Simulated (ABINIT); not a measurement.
The system is Li2O.

```
O Li
1.0
     0.00000    2.32685    2.32685
     2.32685    0.00000    2.32685
     2.32685    2.32685    0.00000
O Li
1 2
Cartesian
  0.0000 0.0000 0.0000
  1.1634 1.1634 1.1634
  3.4903 3.4903 3.4903
```

The cell comes from a database or a generator and needn't be the stable form of this composition.

Program: ABINIT 10.8.3 (patched build). Alike in all runs: task band structure; no spin polarisation; cell as given; k mesh 10 × 10 × 10; smearing fermi-dirac 0.05 eV.

Question: Order these runs on this cell by their pressure, lowest first.
A. level LDA; potentials or basis JTH PAW LDA v2.0; cutoff (eV) 626; fine-grid cutoff 1224.51 eV
B. level r2SCAN; potentials or basis JTH PAW PBE v2.0; cutoff (eV) 762; fine-grid cutoff 1360.57 eV
C. level PBE; potentials or basis JTH PAW PBE v2.0; cutoff (eV) 626; fine-grid cutoff 1224.51 eV

Answer: A (-8.0 GPa), B (-4.1 GPa), C (-1.7 GPa).

Caveats: the PAW data sets were made with another functional, which shifts forces and pressure a little (some runs).

Wall-clock times with 3 atoms in the input: LDA band structure, 29 s; PBE band structure, 32 s; r2SCAN band structure, 2.1 min. They ran on one thread of Arm Neoverse V2. Launch command: `abinit run.abi > log 2>&1`. The times give a sense of scale, and aren't a controlled comparison. The hosts were shared, so the times are rough.
